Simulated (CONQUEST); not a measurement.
Crystal: InP.

```
In P
1.0
     4.14435    0.00000    0.00000
     0.00000    4.14435    0.00000
     0.00000    0.00000    5.86100
In P
2 2
Cartesian
  2.0215 2.1052 2.9286
  4.0936 0.0331 5.8591
  0.0657 2.0921 1.4692
  2.1379 0.0199 4.3997
```

The cell isn't the ideal one: atoms moved at random, drawn with an rms of 0.05 Å.

Base run:

* Program: CONQUEST 1.3
* Functional: PBE
* Potentials or basis: PseudoDojo NC PBE, DZP, multi-site functions of range 5 bohr, grid cutoff 120 Ha
* k mesh: 7 × 7 × 5
* Occupations: fermi-dirac, width 0.05 eV
* Spin: no spin polarisation

Its results: band gap on the k mesh 0.64 eV; pressure 6.1 GPa; largest force 1.105 eV/Å.

Task: The run is repeated on the same cell with these changes: potentials or basis from PseudoDojo NC PBE, DZP, multi-site functions of range 5 bohr, grid cutoff 120 Ha to PseudoDojo NC PBE, DZP, grid cutoff 120 Ha. What comes out?

Result: Band gap on the k mesh 0.55 eV; pressure 4.2 GPa; largest force 1.098 eV/Å.

Caveats: spin-orbit coupling is left out, which moves the levels of the heavy elements; the basis of atomic orbitals isn't converged, which shifts pressures, moduli and gaps; multi-site functions contract the basis, which raises the energy a little and makes forces and stress less exact (some runs); an odd mesh through Γ misses points on the zone boundary, where band edges often lie (some runs); the box holds several primitive cells, so bands are folded and the points are those of the box's own zone (some runs).

Of two timed runs behind this (PBE single point), the shorter took 44 s of wall time and the longer 54 s, on one thread of AMD EPYC 9R14 (Zen 4). Launch command: `Conquest`. The hosts were shared with other jobs, which can slow a run.
